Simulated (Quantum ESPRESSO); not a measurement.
## MnBr2 under changes of volume

One of the cells (26.075 Å³/atom); the others are scaled copies at fixed shape and fractional positions:

```
Br Mn
1.0
     3.82000    0.00000    0.00000
    -1.91000    3.30822    0.00000
     0.00000    0.00000    6.19000
Br Mn
2 1
Direct
  0.66667 0.33333 0.75000
  0.33333 0.66667 0.25000
  0.00000 0.00000 0.00000
```

- Program: Quantum ESPRESSO 7.5
- Functional: LDA
- Potentials or basis: GBRV 1.5 LDA
- Cutoff: 612 eV
- Density cutoff: 4898 eV
- k mesh: 8 × 8 × 5
- Occupations: fermi-dirac, width 0.05 eV
- Spin: collinear spin, ferromagnetic start
- Starting moments: [0.0, 0.0, 4.0] μB

```csv
volume (Å³/atom),energy over the lowest point (meV/atom),pressure (GPa),gap on the mesh (eV)
24.511,0.00,-0.9,0.86
25.032,4.29,-1.9,0.95
25.554,11.66,-2.8,1.03
26.075,21.80,-3.6,1.11
26.597,34.38,-4.3,1.18
27.118,49.10,-4.9,1.24
27.640,?,?,?
```

Task: What does the run at 27.640 Å³/atom give?

Result: Energy over the lowest point 65.73 meV/atom; pressure -5.5 GPa; gap on the mesh 1.31 eV.

Worked out: A Birch-Murnaghan fit of order 3 (a polynomial in V^(-2/3)) to the other rows has its minimum at 24.14 Å³/atom, just outside them, with B0 = V·E''(V) = 54 GPa and B' = 4.6 at fixed shape and positions, which overstates the stiffness. It gives 65.77 meV/atom at 27.640 Å³/atom, against the run's 65.73, and -dE/dV = -5.4 GPa, against -5.5. A straight line through the other rows of the gap, of slope 3.78 eV per unit of ln V, extrapolates to 1.32 eV, against the run's 1.31.

Energies are extrapolated to zero smearing.

Caveats: an odd mesh through Γ misses points on the zone boundary, where band edges often lie. Spin-orbit coupling on Br is left out.

Run times: 7 timed runs behind this (LDA single point; inputs of 3 atoms) took 38 to 42 s of wall time each (median 38 s), on 2 MPI ranks of Intel Xeon Platinum 8488C (Sapphire Rapids). Launch command: `OMP_NUM_THREADS=1 mpirun -n 2 pw.x -nk 2 -in pw.in > pw.out`. The hosts were shared, so the times are rough.
